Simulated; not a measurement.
# NaCoO2: the band gap up the ladder of functionals

One table from this session's results is given with a row withheld; the runs are named, their logs left out.

Code: an electronic-structure code. PAW datasets, plane waves. Computed at 0 K without zero-point motion; spin polarisation is off.

## The structure to begin with

The cell was relaxed beforehand with r2SCAN.

Space group R-3m (No. 166), trigonal; conventional cell a = 2.882 Å, c = 15.481 Å, 9.28 Å³ an atom. Around Na lie 6 O at 2.31 Å; around Co lie 6 O at 1.93 Å; around O lie 3 Co at 1.93 Å and 3 Na at 2.31 Å.

Coordinates:

```
Na Co O
1.0
     1.44075    0.83182    5.16018
    -1.44075    0.83182    5.16018
     0.00000   -1.66364    5.16018
Na Co O
1 1 2
Direct
  0.00000 0.00000 0.00000
  0.50000 0.50000 0.50000
  0.23018 0.23018 0.23018
  0.76982 0.76982 0.76982
```

Set-up of the first run:

The input, input.yaml:

```yaml
crystal:
  lattice:
    - [1.44075261, 0.8318189072, 5.1601767978]
    - [-1.44075261, 0.8318189072, 5.1601767978]
    - [0.0, -1.6636378144, 5.1601767978]
  atoms:
    - { symbol: Na, position: [0.0, 0.0, 0.0] }
    - { symbol: Co, position: [0.5, 0.5, 0.5] }
    - { symbol: O, position: [0.2301832054, 0.2301832054, 0.2301832054] }
    - { symbol: O, position: [0.7698167946, 0.7698167946, 0.7698167946] }
kpoints:
  mp_grid: { grid: [10, 10, 10] }
  band_path:
    path:
      - [[0.0, 0.0, 0.0], [0.5, 0.5, 0.5], [0.8160097730024, 0.1839902269976, 0.5]]
      - [[0.5, -0.1839902269976, 0.1839902269976], [0.5, -4.252500292565e-18, -4.924441592916e-17], [0.0, 0.0, 0.0], [0.3419951134988, -0.3419951134988, -1.246442610545e-17]]
      - [[0.6580048865012, 6.191834626441e-17, 0.3419951134988], [0.5, -7.11460674144e-18, 0.5], [0.0, 0.0, 0.0]]
    npoints: 10
hamiltonian:
  xc: pbe
scf:
  occupations: { method: fermi_dirac, width: 0.02 }
  n_extra_bands: 5
output:
  forces: true
  stress: true
  eigenvalues: true
```

Launch:

```console
$ dft run input.yaml --threads 4 --pin off --max-ram 7372MiB --backend cpu --events-out ev --progress --plain --runs-dir out
```

Steps of the session up to this table: PBE bands along the symmetry lines; Single point with r2SCAN; HSE06 at the same geometry; Single point with PBE0; LDA at the same geometry; Single point with DDH-PBE0; LC-ωPBE at the same geometry; r2SCAN0.

One of the session's tables, all rows but one given; the rest of the session is left out.

```
   level  gap (eV)
     PBE      1.03
  r2SCAN      1.77
   HSE06      4.10
    PBE0      4.88
     LDA      0.75
DDH-PBE0      3.03
 LC-ωPBE         ?
 r2SCAN0      5.53
```

Q: Estimate the row for LC-ωPBE from the others.

**Answer.** gap (eV): 9.48. In the column «gap (eV)» it is the highest.

Meshes: PBE 10×10×10, r2SCAN 10×10×10, HSE06 8×8×8, PBE0 8×8×8, LDA 10×10×10, DDH-PBE0 8×8×8, LC-ωPBE 8×8×8, r2SCAN0 8×8×8.

What this shows: LDA gives the least gap, 0.75 eV, and LC-ωPBE the largest, 9.48 eV. Against HSE06, PBE is short by 3.07 eV, at 25 % of it, and r2SCAN 43 %. PBE0 lies 0.78 eV above HSE06, which differs from it by screening the long-range exchange.

Caveats from the session: Warnings in the runs' records: stress scf threshold loose, stress exchange threshold loose.

Time and hardware: 8 timed runs behind this (inputs of 4 atoms) needed 3.7 s to 6 min of wall time each (median 3.5 min), on 4 threads of Arm Neoverse N1. For example: PBE band structure, 3.7 s; LDA single point, 4.1 s; r2SCAN single point, 7.7 s; HSE06 single point, 4.8 min; PBE0 single point, 4.8 min; r2SCAN0 single point, 6 min. This isn't a like-for-like benchmark. The hosts were shared, so the times are rough. The program was a development build.
